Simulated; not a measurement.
**MoIr (Pmma): electronic heat capacity and spin susceptibility from the density of states**

The calculation used DFT r2SCAN, scalar-relativistic, plane waves, PAW.

Plane waves to 500 eV, a k mesh through Γ of 10×16×10 on the computed 4-atom cell and Gaussian smearing (0.10 eV); no spin polarisation.

Relaxed cell: Pmma, a = 4.433 Å, b = 2.758 Å, c = 4.819 Å, α = 90.00°, β = 90.00°, γ = 90.00°, 4 atoms in the primitive cell. Whether it is the stable form of this composition wasn't checked.

The density of states at the Fermi level is 2.600 states/eV in the cell of 4 atoms (2 formula units; both spins, tetrahedra on a 15×24×15 mesh).

What Sommerfeld coefficient and Pauli susceptibility does this give?

Per formula unit N(E_F) = 1.300 states/eV. γ = (π²/3) k_B² N(E_F) N_A = 2.357 mJ/(mol K²) per state/eV, so γ = 3.1 mJ/(mol K²), a mole of formula units. χ_P = μ_B² N(E_F) N_A = 3.23×10⁻⁵ emu/mol per state/eV gives 4.2×10⁻⁵ emu/mol. This is the bare band result: a measured γ of the same phase is as a rule larger by a factor 1 + λ from phonons and spin fluctuations, the spin part of χ is larger by the Stoner factor, and a measured χ also holds orbital and core terms. N(E_F) at one energy is sensitive to the mesh where the density of states has sharp peaks.

Spin-orbit coupling is left out, which matters for the bands of heavy elements.

Cost: the r2SCAN single point behind this (4 atoms in its input) needed 2.7 min on one thread (processor not recorded). The program was a development build.
